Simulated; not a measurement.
# CdMoO4: from the listed structure to its properties, part 3 of 4

This session takes CdMoO4 and sets out to find the equilibrium cell and repeat the electronic structure at other levels of theory.

DFT PBE, scalar-relativistic, plane waves, PAW. The steps go on from the part before. Steps at another level of theory say so in their titles or inputs.

## Step 4: Full relaxation

input.yaml

```yaml
crystal:
  lattice:
    - [-2.6060100395, 2.6060100395, 5.7280547249]
    - [2.6060100395, -2.6060100395, 5.7280547249]
    - [2.6060100395, 2.6060100395, -5.7280547249]
  atoms:
    - { symbol: Cd, position: [0.75, 0.25, 0.5] }
    - { symbol: Cd, position: [0.0, 0.0, 0.0] }
    - { symbol: Mo, position: [0.25, 0.75, 0.5] }
    - { symbol: Mo, position: [0.5, 0.5, 0.0] }
    - { symbol: O, position: [0.0087170966, 0.9086579344, 0.5858634987] }
    - { symbol: O, position: [0.6586579344, 0.5727944357, 0.3999408378] }
    - { symbol: O, position: [0.3227944357, 0.4228535979, 0.4141365013] }
    - { symbol: O, position: [0.1728535979, 0.2587170966, 0.6000591622] }
    - { symbol: O, position: [0.7412829034, 0.3413420656, 0.9141365013] }
    - { symbol: O, position: [0.0913420656, 0.6772055643, 0.1000591622] }
    - { symbol: O, position: [0.4272055643, 0.8271464021, 0.0858634987] }
    - { symbol: O, position: [0.5771464021, 0.9912829034, 0.8999408378] }
basis:
  ecutwfc: 420
kpoints:
  mp_grid: { grid: [8, 8, 8] }
hamiltonian:
  xc: pbe
scf:
  occupations: { method: gaussian, width: 0.02 }
output:
  forces: true
  stress: true
  eigenvalues: true
relax:
  adjacent_minimum: "off"
  f_tol: 0.005
  max_steps: 80
  cell: { stress_tol: 0.05 }
```

Run with:

```console
$ dft run input.yaml --threads 8 --pin off --max-ram 22528MiB --backend cpu --events-out ev --progress --plain --runs-dir out
```

Output:

```text
Warning: RAYON_NUM_THREADS=8 ignored (pool sized by the plan → 8); use --threads N
Engine: dft, aarch64-unknown-linux-gnu
Pseudopotentials: kind: paw
Pseudopotential: Cd, paw, valence charge 20, recommended cutoff 420 eV (normal), Cd.paw
Pseudopotential: Mo, paw, valence charge 14, recommended cutoff 420 eV (normal), Mo.paw
Pseudopotential: O, paw, valence charge 6, recommended cutoff 420 eV (normal), O.paw
Functional definition: PBE
  parameter kappa = 0.804
  parameter beta = 0.06672455060314922
  exchange = pbe_x(kappa = kappa, mu = beta*pi^2/3)
  correlation = pbe_c(beta = beta)
Crystal: 12 atoms, lattice volume = 155.603 Å³
Basis set: ecut = 420 eV, 3075 PW (Γ), exchange–correlation on 96×96×96 points (8 copies of the dense FFT grid, shifted against one another)
Bands: 70, of which v1, the nominal top of the filled ones, is band 58 counted from 1 (57 counted from 0)
Symmetry: 8 space group operations
Space group: I41/a (ITA 88), of the structure as read, at distance tolerance 5.4e-5 Å
k-points: 78 of 512
Non-local potential: Cd, projectors of the file, l = 0: 3, l = 1: 2, l = 2: 2, l = 3: 1
Non-local potential: Mo, projectors of the file, l = 0: 3, l = 1: 2, l = 2: 2, l = 3: 1
Non-local potential: O, projectors of the file, l = 0: 2, l = 1: 2, l = 2: 1
PAW form: soft (Blöchl's): semilocal exchange-correlation on the pseudo side does not see the compensation charge
PAW one-centre angular grid: Cd, 590 points (default); XC on 64 Gauss nodes
PAW one-centre angular grid: Mo, 590 points (default); XC on 64 Gauss nodes
PAW one-centre angular grid: O, 110 points (default); XC on 64 Gauss nodes
Initial density: superposition of atomic densities (neutral atoms: chi_scale 0, normalization atom), corrected by the library's trained network
Initial wavefunctions: pseudopotential atomic-orbital guess
Functional: x = pbe(κ = 0.804, μ = 0.2195149727645171), c = pbe(β = 0.06672455060314922)
SCF iter   1: F=—  HF=-30961.458009 eV  |F-HF|=—  |Δ(HF+E_count)|=         —  Δρ=2.26e-3  dr2=5.57e-3  ethr=1.77e-3  ⟨swp⟩=6.1  Hψ=19073  notcnv=0  defer=50
preconditioner: auto → Resta (q_TF=auto, 2.598 Å⁻¹)  ε∞=7.1  [insulator: Δε(μ)=2.362 eV  Ē_g=11.043 eV  σ=0.020 eV  W_gap=1.00  n_scr=36 (ndim 8)  ℏωp=27.3 eV  f_vac=0.054  D(μ)=0.00/eV (n_scr^D=0)  ε∞_Penn≈7.1]
SCF iter   2: F=—  HF=-30961.463867 eV  |F-HF|=—  |Δ(HF+E_count)|=   5.86e-3  Δρ=1.22e-3  dr2=9.73e-4  ethr=4.80e-6  ⟨swp⟩=2.0  Hψ=10394  notcnv=0  defer=574
SCF iter   3: F=—  HF=-30961.464247 eV  |F-HF|=—  |Δ(HF+E_count)|=   3.80e-4  Δρ=6.06e-4  dr2=3.01e-4  ethr=8.39e-7  ⟨swp⟩=2.0  Hψ=7867  notcnv=0  defer=574
SCF iter   4: F=—  HF=-30961.464462 eV  |F-HF|=—  |Δ(HF+E_count)|=   2.15e-4  Δρ=1.07e-4  dr2=1.84e-5  ethr=2.59e-7  ⟨swp⟩=2.0  Hψ=6696  notcnv=0  defer=574
SCF iter   5: F=—  HF=-30961.464408 eV  |F-HF|=—  |Δ(HF+E_count)|=   5.41e-5  Δρ=4.17e-5  dr2=3.54e-6  ethr=1.59e-8  ⟨swp⟩=2.0  Hψ=7295  notcnv=0  defer=574
SCF iter   6: F=—  HF=-30961.464411 eV  |F-HF|=—  |Δ(HF+E_count)|=   3.21e-6  Δρ=1.08e-5  dr2=2.17e-7  ethr=3.05e-9  ⟨swp⟩=2.0  Hψ=7920  notcnv=0  defer=574
SCF iter   7: F=-30961.464412 eV  HF=-30961.464412 eV  |F-HF|=2.92e-8  |Δ(HF+E_count)|=   3.27e-7  Δρ=3.72e-6  dr2=1.68e-8  ethr=8.62e-11  ⟨swp⟩=8.4  Hψ=21663  notcnv=0
SCF 1 converged in 7 iterations: F = -30961.464412 eV  dr2 = 1.68e-8
relax step   1: F+E_penalty+E_count = -30961.46441164 eV  Δ(F+E_penalty+E_count) = +0.000e0 eV  max|allowed force component| = 4.668e-2 eV/Å  Δτ_max = 0.0000 Å  P = +0.231 GPa  Ω = 155.603 Å³  (7 SCF iters, dr2 threshold 1.00e-7 eV, accepted)
Crystal: 12 atoms, lattice volume = 155.803 Å³
Initial density: handed on by an earlier stage of this run
Initial wavefunctions: those handed on with the density
iter 1 solved again at ethr=1.67e-6 eV; its pass at ethr=3.10e-3 eV (dr2=1.93e-3 eV) is discarded
SCF iter   1: F=—  HF=-30961.465243 eV  |F-HF|=—  |Δ(HF+E_count)|=         —  Δρ=1.56e-3  dr2=2.04e-3  ethr=1.67e-6  ⟨swp⟩=2.2  Hψ=21671  notcnv=0
preconditioner: auto → Resta (q_TF=auto, 2.597 Å⁻¹)  ε∞=7.1  [insulator: Δε(μ)=2.340 eV  Ē_g=11.009 eV  σ=0.020 eV  W_gap=1.00  n_scr=36 (ndim 8)  ℏωp=27.3 eV  f_vac=0.054  D(μ)=0.00/eV (n_scr^D=0)  ε∞_Penn≈7.1]
SCF iter   2: F=—  HF=-30961.465125 eV  |F-HF|=—  |Δ(HF+E_count)|=   1.18e-4  Δρ=8.76e-4  dr2=6.81e-4  ethr=1.67e-6  ⟨swp⟩=2.0  Hψ=8737  notcnv=0
SCF iter   3: F=—  HF=-30961.465107 eV  |F-HF|=—  |Δ(HF+E_count)|=   1.74e-5  Δρ=4.55e-4  dr2=2.46e-4  ethr=5.87e-7  ⟨swp⟩=1.4  Hψ=6720  notcnv=0
SCF iter   4: F=—  HF=-30961.465088 eV  |F-HF|=—  |Δ(HF+E_count)|=   1.91e-5  Δρ=5.65e-5  dr2=4.46e-6  ethr=2.12e-7  ⟨swp⟩=2.0  Hψ=8738  notcnv=0
SCF iter   5: F=—  HF=-30961.465030 eV  |F-HF|=—  |Δ(HF+E_count)|=   5.82e-5  Δρ=1.77e-5  dr2=4.51e-7  ethr=3.85e-9  ⟨swp⟩=2.0  Hψ=8090  notcnv=0
SCF iter   6: F=-30961.465030 eV  HF=-30961.465030 eV  |F-HF|=6.96e-9  |Δ(HF+E_count)|=   3.17e-7  Δρ=7.39e-6  dr2=6.65e-8  ethr=1.37e-10  ⟨swp⟩=4.0  Hψ=17472  notcnv=0
SCF 2 converged in 6 iterations: F = -30961.465030 eV  dr2 = 6.65e-8
relax step   2: F+E_penalty+E_count = -30961.46503031 eV  Δ(F+E_penalty+E_count) = -6.187e-4 eV  max|allowed force component| = 3.564e-2 eV/Å  Δτ_max = 0.0176 Å  P = -0.031 GPa  Ω = 155.803 Å³  energy of the carried Pulay correction = -7.899e-4 eV  (6 SCF iters, dr2 threshold 1.59e-7 eV, accepted)
Crystal: 12 atoms, lattice volume = 155.919 Å³
iter 1 solved again at ethr=1.13e-7 eV; its pass at ethr=3.10e-3 eV (dr2=1.32e-4 eV) is discarded
SCF iter   1: F=—  HF=-30961.465836 eV  |F-HF|=—  |Δ(HF+E_count)|=         —  Δρ=3.99e-4  dr2=1.42e-4  ethr=1.13e-7  ⟨swp⟩=2.9  Hψ=22848  notcnv=0
preconditioner: auto → Resta (q_TF=auto, 2.597 Å⁻¹)  ε∞=7.1  [insulator: Δε(μ)=2.350 eV  Ē_g=11.016 eV  σ=0.020 eV  W_gap=1.00  n_scr=36 (ndim 8)  ℏωp=27.3 eV  f_vac=0.055  D(μ)=0.00/eV (n_scr^D=0)  ε∞_Penn≈7.1]
SCF iter   2: F=—  HF=-30961.465823 eV  |F-HF|=—  |Δ(HF+E_count)|=   1.32e-5  Δρ=2.26e-4  dr2=5.16e-5  ethr=1.13e-7  ⟨swp⟩=1.0  Hψ=5460  notcnv=0
SCF iter   3: F=—  HF=-30961.465763 eV  |F-HF|=—  |Δ(HF+E_count)|=   5.99e-5  Δρ=9.62e-5  dr2=1.81e-5  ethr=4.45e-8  ⟨swp⟩=2.0  Hψ=7300  notcnv=0
SCF iter   4: F=—  HF=-30961.465760 eV  |F-HF|=—  |Δ(HF+E_count)|=   2.98e-6  Δρ=2.60e-5  dr2=9.48e-7  ethr=1.56e-8  ⟨swp⟩=3.0  Hψ=9261  notcnv=0
SCF iter   5: F=—  HF=-30961.465760 eV  |F-HF|=—  |Δ(HF+E_count)|=   1.98e-7  Δρ=1.06e-5  dr2=1.34e-7  ethr=8.17e-10  ⟨swp⟩=2.0  Hψ=7366  notcnv=0
SCF iter   6: F=-30961.465760 eV  HF=-30961.465760 eV  |F-HF|=1.08e-8  |Δ(HF+E_count)|=   6.10e-8  Δρ=2.30e-6  dr2=7.16e-9  ethr=6.84e-11  ⟨swp⟩=4.0  Hψ=17317  notcnv=0
SCF 3 converged in 6 iterations: F = -30961.465760 eV  dr2 = 7.16e-9
relax step   3: F+E_penalty+E_count = -30961.46576002 eV  Δ(F+E_penalty+E_count) = -7.297e-4 eV  max|allowed force component| = 1.373e-2 eV/Å  Δτ_max = 0.0050 Å  P = -0.068 GPa  Ω = 155.919 Å³  energy of the carried Pulay correction = -1.247e-3 eV  (6 SCF iters, dr2 threshold 7.94e-8 eV, accepted)
[... 11 lines left out ...]
relax step   4: F+E_penalty+E_count = -30961.46767658 eV  Δ(F+E_penalty+E_count) = -1.917e-3 eV  max|allowed force component| = 1.169e-2 eV/Å  Δτ_max = 0.0075 Å  P = +0.077 GPa  Ω = 155.682 Å³  energy of the carried Pulay correction = -3.096e-4 eV  (6 SCF iters, dr2 threshold 5.34e-8 eV, accepted)
[... 10 lines left out ...]
relax step   5: F+E_penalty+E_count = -30961.46720476 eV  Δ(F+E_penalty+E_count) = +4.718e-4 eV  max|allowed force component| = 2.810e-2 eV/Å  Δτ_max = 0.0069 Å  P = -0.237 GPa  Ω = 155.834 Å³  energy of the carried Pulay correction = -9.103e-4 eV  (6 SCF iters, dr2 threshold 1.53e-8 eV, accepted)
[... 10 lines left out ...]
relax step   6: F+E_penalty+E_count = -30961.46747168 eV  Δ(F+E_penalty+E_count) = -2.669e-4 eV  max|allowed force component| = 2.724e-3 eV/Å  Δτ_max = 0.0018 Å  P = -0.051 GPa  Ω = 155.828 Å³  energy of the carried Pulay correction = -8.882e-4 eV  (5 SCF iters, dr2 threshold 1.83e-7 eV, accepted)
[... 9 lines left out ...]
relax step   7: F+E_penalty+E_count = -30961.46771488 eV  Δ(F+E_penalty+E_count) = -2.432e-4 eV  max|allowed force component| = 4.117e-4 eV/Å  Δτ_max = 0.0009 Å  P = +0.003 GPa  Ω = 155.771 Å³  energy of the carried Pulay correction = -6.629e-4 eV  (5 SCF iters, dr2 threshold 9.64e-9 eV, accepted)
Initial wavefunctions: pseudopotential atomic-orbital guess (no wavefunctions were taken with the density)
iter 1 solved again at ethr=2.65e-7 eV; its pass at ethr=3.10e-3 eV (dr2=3.07e-4 eV) is discarded
SCF iter   1: F=—  HF=-30961.468549 eV  |F-HF|=—  |Δ(HF+E_count)|=         —  Δρ=6.13e-5  dr2=4.52e-7  ethr=2.65e-7  ⟨swp⟩=3.0  Hψ=33385  notcnv=0
preconditioner: auto → Resta (q_TF=auto, 2.597 Å⁻¹)  ε∞=7.1  [insulator: Δε(μ)=2.370 eV  Ē_g=11.022 eV  σ=0.020 eV  W_gap=1.00  n_scr=36 (ndim 8)  ℏωp=27.3 eV  f_vac=0.055  D(μ)=0.00/eV (n_scr^D=0)  ε∞_Penn≈7.1]
SCF iter   2: F=—  HF=-30961.468524 eV  |F-HF|=—  |Δ(HF+E_count)|=   2.50e-5  Δρ=3.16e-5  dr2=1.20e-7  ethr=3.90e-10  ⟨swp⟩=2.0  Hψ=9032  notcnv=0
SCF iter   3: F=—  HF=-30961.468535 eV  |F-HF|=—  |Δ(HF+E_count)|=   1.17e-5  Δρ=3.60e-6  dr2=2.03e-8  ethr=1.03e-10  ⟨swp⟩=2.0  Hψ=8736  notcnv=0
SCF iter   4: F=—  HF=-30961.468535 eV  |F-HF|=—  |Δ(HF+E_count)|=   3.74e-9  Δρ=9.10e-7  dr2=8.01e-10  ethr=1.75e-11  ⟨swp⟩=2.1  Hψ=7342  notcnv=0
SCF iter   5: F=-30961.468535 eV  HF=-30961.468535 eV  |F-HF|=1.71e-10  |Δ(HF+E_count)|=  8.37e-10  Δρ=2.62e-7  dr2=1.08e-10  ethr=1.00e-12  ⟨swp⟩=4.0  Hψ=17553  notcnv=0
SCF 8 converged in 5 iterations: F = -30961.468535 eV  dr2 = 1.08e-10
relax step   8: F+E_penalty+E_count = -30961.46853550 eV  Δ(F+E_penalty+E_count) = -8.206e-4 eV  max|allowed force component| = 4.023e-4 eV/Å  Δτ_max = 0.0000 Å  P = +0.012 GPa  Ω = 155.771 Å³  stress off target by 3.58e-2 GPa  SCF on the basis re-selected at this cell (its energy is not comparable with the rows above)  (5 SCF iters)
basis re-selected at this cell: Δ(F+E_penalty+E_count) = -8.206e-4 eV, ΔP = +0.009 GPa vs the last step (what re-selecting the basis moved, of the pressure what is left beyond the Pulay correction that the steps carried, after the strain that the cell walked since its last selection, with what the two solves' SCF thresholds leave and, on support functions, any second-order correction that the steps lacked; it is no measure of the basis error at this ecutwfc). This SCF's stress stands 3.58e-2 GPa from its target on what of the cell is left free (relax.cell.stress_tol is 5.00e-2 GPa) and its largest allowed force component is 4.02e-4 eV/Å (relax.f_tol is 5.00e-3 eV/Å): within both
SCF converged after 5 iterations
Free energy (F): -30961.468535 eV
Harris-Foulkes:  -30961.468535 eV  (|F-HF|=1.71e-10)
Internal energy: -30961.468535 eV  (E = F + TS)
E sigma→0 (E₀):  -30961.468535 eV
Fermi energy:    9.366814 eV
--- Per-component energies (eV) ---
  E_band       = -1342.295629
  E_kinetic    = 3277.819300
  E_local      = -11671.162758  (includes V_loc(G=0)·N_el)
  E_nonlocal   = 737.953203
  E_hartree    = 4807.294902
  E_xc         = -1302.536058
  E_vxc        = -1643.006790  (∫ρ·V_xc dr)
  E_paw        = -15835.598176  (= ΣΔE_a)
  E_vpaw       = -1658.507668  (= ΣTr[D̂ρ^β])
  E_aug_tail   = 0.019690  (compensation charges beyond the density's cutoff)
  E_ewald      = -10975.258639
  E_smearing   = -0.000000  (= −TS)
  E_closure    = 0.000000  (closes the sum)
  Σ components = -30961.468535   (vs F -30961.468535, Δ=0.00e0)
--- Forces (eV/Å), atoms counted from 1 ---
  atom   1  Cd    -0.00000000     0.00000000     0.00000000
  atom   2  Cd    -0.00000000    -0.00000000     0.00000000
  atom   3  Mo     0.00000000     0.00000000     0.00000000
  atom   4  Mo    -0.00000000     0.00000000     0.00000000
  atom   5  O      0.00040232    -0.00022859    -0.00023402
  atom   6  O      0.00022859     0.00040232    -0.00023402
  atom   7  O     -0.00040232     0.00022859    -0.00023402
  atom   8  O     -0.00022859    -0.00040232    -0.00023402
  atom   9  O     -0.00040232     0.00022859     0.00023402
  atom  10  O     -0.00022859    -0.00040232     0.00023402
  atom  11  O      0.00040232    -0.00022859     0.00023402
  atom  12  O      0.00022859     0.00040232     0.00023402
  max |Σ_I F_I| component: 1.59e-17 eV/Å
--- Stress (GPa, compression-positive) ---
        0.035764      -0.000000       0.000000
        0.000000       0.035764       0.000000
        0.000000       0.000000      -0.035538
  P = ⅓ Tr σ = 0.0120 GPa (0.120 kbar)
--- Band table (eV; the first three rows and the last of 78) ---
  k-point 0: bands = ["-91.7335", "-91.7335", "-52.8375", "-52.8375", "-52.8372", "-52.8372", "-52.8087", "-52.8064", "-52.8056", "-52.8047", "-27.0827", "-27.0827", "-27.0750", "-27.0750", "-27.0722", "-27.0381", "-9.0318", "-8.2101", "-8.0069", "-7.9972", "-7.9972", "-7.8815", "-7.8271", "-7.8271", "1.8396", "1.8396", "1.8764", "2.0037", "2.1616", "2.1797", "2.2059", "2.2677", "2.2698", "2.2698", "3.4213", "3.5443", "4.2519", "4.2519", "4.2613", "4.3163", "4.3989", "4.9593", "4.9593", "5.3265", "5.5070", "5.5228", "6.0628", "6.0628", "7.0456", "7.1062", "7.1619", "7.1619", "7.1813", "7.1813", "7.6212", "7.9675", "8.1770", "8.1770", "10.5935", "11.8251", "11.9847", "12.2241", "12.4503", "13.9806", "13.9806", "14.1096", "14.1519", "14.1519", "14.8360", "15.3820"]
  k-point 1: bands = ["-91.7335", "-91.7335", "-52.8375", "-52.8375", "-52.8372", "-52.8372", "-52.8085", "-52.8065", "-52.8055", "-52.8047", "-27.0830", "-27.0825", "-27.0783", "-27.0754", "-27.0680", "-27.0389", "-8.9702", "-8.1935", "-8.0242", "-8.0200", "-7.9935", "-7.9718", "-7.8372", "-7.7811", "1.8478", "1.8594", "1.8822", "2.0176", "2.1397", "2.1716", "2.2118", "2.2528", "2.2624", "2.2712", "3.4929", "3.6422", "3.9508", "4.0910", "4.3840", "4.3986", "4.4941", "4.8794", "5.1300", "5.1395", "5.5938", "5.7179", "6.0736", "6.1548", "6.7911", "6.9358", "7.0446", "7.2324", "7.2788", "7.3031", "7.6940", "7.9032", "8.0262", "8.1819", "10.8073", "11.8714", "11.9848", "12.2053", "12.4297", "13.8512", "13.8761", "14.0769", "14.1095", "14.4163", "14.8954", "15.1934"]
  k-point 2: bands = ["-91.7335", "-91.7335", "-52.8375", "-52.8374", "-52.8373", "-52.8372", "-52.8082", "-52.8067", "-52.8054", "-52.8048", "-27.0836", "-27.0818", "-27.0815", "-27.0764", "-27.0620", "-27.0411", "-8.8033", "-8.1540", "-8.1165", "-8.0769", "-8.0368", "-7.9846", "-7.8741", "-7.7763", "1.8858", "1.9078", "1.9163", "2.0423", "2.0565", "2.1374", "2.2102", "2.2500", "2.2705", "2.2859", "3.5915", "3.7812", "3.8387", "3.9123", "4.3150", "4.3155", "4.7736", "4.9483", "5.0416", "5.2684", "5.7816", "5.9855", "6.0904", "6.3157", "6.3992", "6.6826", "6.8848", "7.0707", "7.4170", "7.4852", "7.6684", "7.7319", "7.7636", "8.1226", "11.2835", "12.0003", "12.0716", "12.1252", "12.4355", "13.7451", "13.8882", "13.9905", "14.3395", "14.5235", "14.7164", "14.8675"]
  k-point 77: bands = ["-91.7335", "-91.7335", "-52.8376", "-52.8376", "-52.8371", "-52.8371", "-52.8079", "-52.8079", "-52.8048", "-52.8048", "-27.0887", "-27.0887", "-27.0689", "-27.0689", "-27.0552", "-27.0552", "-8.6667", "-8.6667", "-8.0047", "-8.0047", "-7.9169", "-7.9169", "-7.8186", "-7.8186", "1.9061", "1.9061", "1.9838", "1.9838", "2.1310", "2.1310", "2.1726", "2.1726", "2.2820", "2.2820", "3.5761", "3.5761", "3.9959", "3.9959", "4.2752", "4.2752", "4.9875", "4.9875", "5.0699", "5.0699", "5.7666", "5.7666", "6.1952", "6.1952", "6.4377", "6.4377", "6.7209", "6.7209", "7.8839", "7.8839", "7.9490", "7.9490", "8.0767", "8.0767", "10.7904", "10.7904", "12.1672", "12.1672", "13.4930", "13.4930", "13.5656", "13.5656", "14.4776", "14.4776", "15.2282", "15.2282"]
--- Relaxed structure (7 steps of the walk, 7 accepted, 1 SCFs on fresh bases) ---
  F+E_penalty+E_count = -30961.46853550 eV   max|allowed force component| = 4.023e-4 eV/Å   (the final SCF, on the basis selected at the relaxed cell)
  cell:  # Å, volume = 155.7710 Å³
    - [-2.6145859894981416, 2.6145859894981416, 5.696666866012878]
    - [2.6145859894981416, -2.6145859894981416, 5.696666866012878]
    - [2.6145859894981416, 2.6145859894981416, -5.696666866012878]
  atoms:
    - { symbol: Cd, position: [0.7499999999999999, 0.24999999999999997, 0.49999999999999994] }
    - { symbol: Cd, position: [8.251090530544143e-20, 6.452588003526631e-20, 1.6359872384316119e-19] }
    - { symbol: Mo, position: [0.24999999999999997, 0.7499999999999999, 0.49999999999999994] }
    - { symbol: Mo, position: [0.49999999999999994, 0.49999999999999994, 1.6359872384316034e-19] }
    - { symbol: O, position: [0.012175685343353726, 0.9085033721529966, 0.5913270230747809] }
    - { symbol: O, position: [0.6585033721529967, 0.5671763490782157, 0.3963276868096429] }
    - { symbol: O, position: [0.3171763490782158, 0.42084866226857276, 0.408672976925219] }
    - { symbol: O, position: [0.17084866226857276, 0.26217568534335367, 0.6036723131903569] }
    - { symbol: O, position: [0.7378243146566461, 0.3414966278470031, 0.9086729769252189] }
    - { symbol: O, position: [0.09149662784700319, 0.6828236509217841, 0.10367231319035697] }
    - { symbol: O, position: [0.4328236509217843, 0.8291513377314272, 0.091327023074781] }
    - { symbol: O, position: [0.579151337731427, 0.9878243146566461, 0.8963276868096429] }
```

It took 42 s on 8 threads of Arm Neoverse V2, shared host; peak memory 1.2 GiB.

The steps of the relaxation:

```csv
step,energy from step 1 (eV/cell),largest force component (eV/Å),pressure (GPa),volume (Å³)
1,0.0000,0.0467,0.23,155.60
2,-0.0006,0.0356,-0.03,155.80
3,-0.0013,0.0137,-0.07,155.92
4,-0.0033,0.0117,0.08,155.68
5,-0.0028,0.0281,-0.24,155.83
6,-0.0031,0.0027,-0.05,155.83
7,-0.0033,0.0004,0.00,155.77
8,-0.0041,0.0004,0.01,155.77
```

Step 1 is the start. Step 8 repeats the geometry before it on a plane-wave basis chosen anew for that cell, so its energy need not be comparable with the rows above.

Lengths and angles in the start's conventional setting:

|  | before | after | change |
| --- | --- | --- | --- |
| a (Å) | 5.212 | 5.229 | +0.3 % |
| b (Å) | 5.212 | 5.229 | +0.3 % |
| c (Å) | 11.456 | 11.393 | -0.5 % |
| volume (Å³/atom) | 12.97 | 12.98 | +0.1 % |
| shortest distance (Å) | 1.790 | 1.791 | 0.0 % |
| space group (0.01 Å) | I4_1/a | I4_1/a | same |

The run keeps the 8 symmetry operations of the start, so it could not have lowered the symmetry.

(Part 3 of 4 ends here.)
